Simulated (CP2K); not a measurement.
# GaAs (F-43m) in CP2K: further runs

Runs on GaAs. Level: PBE. Tasks: single point.

All numbers are computed with CP2K 2026.2; they aren't measurements. Logs are shortened: lines on timing, memory, paths and dates and some standing lists are left out, and cuts for length are marked.

**Measured values to compare with.**

“Evidence of valence band perturbations in GaAsN/GaAs(001): A combined variable-angle spectroscopic ellipsometry and modulated photoreflectance investigation”, 2008, arxiv:0805.2212 reports, for a bulk crystal of GaAs at 300 K: band gap 1.418 ± 0.005 eV (direct); band gap 1.412 ± 0.01 eV (direct).

How close the calculation comes is told below.

## Step 1: Starting point

Symmetry: F-43m, No. 216, cubic system. Conventional cell: a = 5.654 Å, b = 5.654 Å, c = 5.654 Å, α = 90.00°, β = 90.00°, γ = 90.00°. Around As (site symmetry -43m) lie 4 Ga at 2.45 Å. Ga (site symmetry -43m) has 4 As at 2.45 Å as nearest neighbours.

## Step 2: Single point, PBE

Input file gaas_scf.inp:

```
&GLOBAL
  PROJECT gaas_scf
  RUN_TYPE ENERGY_FORCE
  PRINT_LEVEL LOW
&END GLOBAL
&FORCE_EVAL
  METHOD QS
  STRESS_TENSOR ANALYTICAL
  &DFT
    BASIS_SET_FILE_NAME BASIS_MOLOPT_UZH
    POTENTIAL_FILE_NAME POTENTIAL_UZH
    &MGRID
      CUTOFF 450
      REL_CUTOFF 60
      NGRIDS 5
    &END MGRID
    &QS
      METHOD GPW
      EPS_DEFAULT 1.0E-10
    &END QS
    &KPOINTS
      SCHEME MONKHORST-PACK 8 8 8
      GAMMA_CENTERED T
      SYMMETRY T
      SYMMETRY_BACKEND SPGLIB
    &END KPOINTS
    &SCF
      SCF_GUESS ATOMIC
      EPS_SCF 1.0E-6
      MAX_SCF 100
      ADDED_MOS 10
      CHOLESKY OFF
      EPS_EIGVAL 1.0E-7
      &DIAGONALIZATION ON
        ALGORITHM STANDARD
      &END DIAGONALIZATION
      &MIXING ON
        METHOD BROYDEN_MIXING
        ALPHA 0.4
        BETA 1.5
        NBUFFER 8
      &END MIXING
      &SMEAR ON
        METHOD GAUSSIAN
        SIGMA [eV] 0.025
      &END SMEAR
    &END SCF
    &XC
      &XC_FUNCTIONAL
        &GGA_X_PBE
        &END GGA_X_PBE
        &GGA_C_PBE
        &END GGA_C_PBE
      &END XC_FUNCTIONAL
    &END XC
    &PRINT
      &KPOINTS ON
      &END KPOINTS
      &MULLIKEN ON
      &END MULLIKEN
      &MO ON
        ENERGIES T
        OCCUPATION_NUMBERS T
        &EACH
          QS_SCF 0
        &END EACH
        ADD_LAST NUMERIC
      &END MO
      &E_DENSITY_CUBE ON
        STRIDE 1
      &END E_DENSITY_CUBE
      &V_HARTREE_CUBE ON
        STRIDE 1
      &END V_HARTREE_CUBE
      &ELF_CUBE ON
        STRIDE 1
      &END ELF_CUBE
    &END PRINT
  &END DFT
  &SUBSYS
    &CELL
      A 3.9977696088 0.0000000000 0.0000000000
      B 1.9988848044 3.4621700397 0.0000000000
      C 1.9988848044 1.1540566799 3.2641652169
      PERIODIC XYZ
    &END CELL
    &COORD
      As  5.9966544132 3.4621700397 2.4481239127
      Ga  0.0000000000 0.0000000000 0.0000000000
    &END COORD
    &KIND As
      BASIS_SET TZVP-MOLOPT-PBE-GTH-q5
      POTENTIAL GTH-PBE-q5
    &END KIND
    &KIND Ga
      BASIS_SET TZVP-MOLOPT-PBE-GTH-q13
      POTENTIAL GTH-PBE-q13
    &END KIND
    &PRINT
      &ATOMIC_COORDINATES ON
      &END ATOMIC_COORDINATES
      &CELL ON
      &END CELL
      &SYMMETRY ON
      &END SYMMETRY
    &END PRINT
  &END SUBSYS
  &PRINT
    &FORCES ON
    &END FORCES
    &STRESS_TENSOR ON
    &END STRESS_TENSOR
  &END PRINT
&END FORCE_EVAL
```

Potentials or basis: POTENTIAL_UZH As GTH-PBE-q5, Ga GTH-PBE-q13; TZVP-MOLOPT-PBE-GTH basis.

On the command line:

```
$ OMP_NUM_THREADS=1 cp2k.psmp -i gaas_scf.inp -o gaas_scf.out
```

gaas_scf.out:

```text

 CP2K| version string:                                       CP2K version 2026.2
 CP2K| Input file name                                              gaas_scf.inp

 GLOBAL| Force Environment number                                              1
 GLOBAL| Basis set file name                                    BASIS_MOLOPT_UZH
 GLOBAL| Potential file name                                       POTENTIAL_UZH
 GLOBAL| MM Potential file name                                     MM_POTENTIAL
 GLOBAL| Coordinate file name                                      __STD_INPUT__
 GLOBAL| Method name                                                        CP2K
 GLOBAL| Project name                                                   gaas_scf
 GLOBAL| Run type                                                   ENERGY_FORCE
 GLOBAL| FFT library                                                       FFTW3
[... 8 lines left out ...]
 GLOBAL| CPU model name                                                  UNKNOWN

 CELL| Volume [angstrom^3]:                                            45.179174
 CELL| Vector a [angstrom]:       3.998     0.000     0.000   |a| =     3.997770
 CELL| Vector b [angstrom]:       1.999     3.462     0.000   |b| =     3.997770
 CELL| Vector c [angstrom]:       1.999     1.154     3.264   |c| =     3.997770
 CELL| Angle (b,c), alpha [degree]:                                    60.000000
 CELL| Angle (a,c), beta  [degree]:                                    60.000000
 CELL| Angle (a,b), gamma [degree]:                                    60.000000
 CELL| Numerically orthorhombic:                                              NO
 CELL| Periodicity                                                           XYZ

 CELL_REF| Volume [angstrom^3]:                                        45.179174
 CELL_REF| Vector a [angstrom     3.998     0.000     0.000   |a| =     3.997770
 CELL_REF| Vector b [angstrom     1.999     3.462     0.000   |b| =     3.997770
 CELL_REF| Vector c [angstrom     1.999     1.154     3.264   |c| =     3.997770
 CELL_REF| Angle (b,c), alpha [degree]:                                60.000000
 CELL_REF| Angle (a,c), beta  [degree]:                                60.000000
 CELL_REF| Angle (a,b), gamma [degree]:                                60.000000
 CELL_REF| Numerically orthorhombic:                                          NO
 CELL_REF| Periodicity                                                       XYZ
[... 12 lines left out ...]
                             - Atoms:                                          2
                             - Shell sets:                                     2
                             - Shells:                                        17
                             - Primitive Cartesian functions:                 10
                             - Cartesian basis functions:                     58
                             - Spherical basis functions:                     51

  Maximum angular momentum of the orbital basis functions:                     3

 MODULE QUICKSTEP: ATOMIC COORDINATES IN ANGSTROM

   Atom Kind Element         X             Y             Z       Z(eff)     Mass
      1    1 As   33      5.996654      3.462170      2.448124   5.0000  74.9216
      2    2 Ga   31      0.000000      0.000000      0.000000  13.0000  69.7230
[... 93 lines left out ...]
     7 Broy./Diag. 0.40E+00    2.5     0.00155901       -80.9281563316 -9.68E-04
     8 Broy./Diag. 0.40E+00    2.6     0.00040956       -80.9310655840 -2.91E-03
     9 Broy./Diag. 0.40E+00    2.6     0.00013361       -80.9319664488 -9.01E-04
    10 Broy./Diag. 0.40E+00    2.6     0.00000850       -80.9319717656 -5.32E-06
    11 Broy./Diag. 0.40E+00    2.6     0.00008719       -80.9319432913  2.85E-05
    12 Broy./Diag. 0.40E+00    2.6     0.00000631       -80.9319280934  1.52E-05
    13 Broy./Diag. 0.40E+00    2.6     0.00000370       -80.9319163443  1.17E-05
    14 Broy./Diag. 0.40E+00    2.6     0.00000086       -80.9319153006  1.04E-06

  *** SCF run converged in    14 steps ***

  Electronic density on regular grids:        -17.9999999662        0.0000000338
  Core density on regular grids:               17.9999999977       -0.0000000023
  Total charge density on r-space grids:        0.0000000315
  Total charge density g-space grids:           0.0000000315

  Overlap energy of the core charge distribution:               0.00000000546787
  Self energy of the core charge distribution:               -110.84104255844619
  Core Hamiltonian energy:                                     32.33842635188054
  Hartree energy:                                               9.38257869182647
  Exchange-correlation energy:                                -11.81187779135987
  Smearing free energy correction:                             -0.00000000000000
  Fermi energy:                                                 0.16959920000448

  Total energy:                                               -80.93191530063119
  Total energy (extrapolated to sigma->0):                    -80.93191530063119

 MO| EIGENVALUES AND OCCUPATION NUMBERS FOR K POINT 1
 MO|
 MO|  Index      Eigenvalue [a.u.]        Eigenvalue [eV]             Occupation
 MO|      1              -0.391032             -10.640521               2.000000
 MO|      2              -0.387954             -10.556763               2.000000
 MO|      3              -0.387954             -10.556763               2.000000
 MO|      4              -0.385584             -10.492288               2.000000
 MO|      5              -0.385584             -10.492287               2.000000
 MO|      6              -0.260265              -7.082177               2.000000
[... 349 lines left out ...]
 MO|     18               0.756405              20.582826               0.000000
 MO|     19               0.796818              21.682529               0.000000
 MO| Sum:                                                              18.000000
 MO| E(Fermi):            0.169599 a.u.          4.615029 eV
 MO| Band gap:            0.177509 a.u.          4.830279 eV

 [... the levels of further k-points ...]

 The electron density is written in Cube    file format to the file:

 gaas_scf-ELECTRON_DENSITY-1_0.cube

 !-----------------------------------------------------------------------------!
                     Mulliken Population Analysis

 #  Atom  Element  Kind  Atomic population                           Net charge
       1     As       1          4.658685                              0.341315
       2     Ga       2         13.341315                             -0.341315
 # Total charge                             18.000000                  0.000000

 !-----------------------------------------------------------------------------!

               ----- ELF is computed on the real space grid -----

 ELF is written in Cube    file format to the file:

 gaas_scf-ELF_S1-1_0.cube

 ENERGY| Total FORCE_EVAL ( QS ) energy [hartree]            -80.931914605311675

 FORCES| Atomic forces [hartree/bohr]
 FORCES|   Atom     x               y               z               |f|
 FORCES|      1 -5.30862764E-05 -3.06520763E-05 -2.16840330E-05   6.50223024E-05
 FORCES|      2 -4.52382759E-05 -2.61156282E-05 -1.84564581E-05   5.54000766E-05
 FORCES| Sum    -9.83245523E-05 -5.67677045E-05 -4.01404912E-05
 FORCES| Total atomic force                                       1.20422377E-04

 STRESS| Analytical stress tensor [bar]
 STRESS|                        x                   y                   z
 STRESS|      x        4.00222755004E+04   5.81029580384E+02   4.10480577249E+02
 STRESS|      y        5.81029580384E+02   3.93515731997E+04   2.37428873279E+02
 STRESS|      z        4.10480577249E+02   2.37428873279E+02   3.91842625537E+04
 STRESS| 1/3 Trace                                             3.95193704179E+04
 STRESS| Determinant                                           6.16908411879E+13

 STRESS| Eigenvectors and eigenvalues of the analytical stress tensor [bar]
 STRESS|                        1                   2                   3
 STRESS| Eigenvalues   3.90159080893E+04   3.90167543382E+04   4.05254488264E+04
 STRESS|      x          -0.328973672343     -0.474585436974      0.816422063591
 STRESS|      y           0.854219745513      0.219027655725      0.471524667863
 STRESS|      z          -0.402597751212      0.852523048979      0.333345918947
```

Run time: 49 s. Hardware: 1 thread of Arm Neoverse V1, shared host; peak memory 0.3 GiB.

Results:

```yaml
Free_energy: -2202.2694 eV
Pressure: 4.0 GPa
Band_gap_on_the_k_mesh: 0.48 eV, direct
Mulliken_charges: As +0.34; Ga -0.34 e
```

Caveat: Mulliken charges move with the basis; the basis of atomic orbitals isn't converged, which shifts pressures, moduli and gaps; the run breaks the cell's symmetry a little.

[end of part 1 of 2]
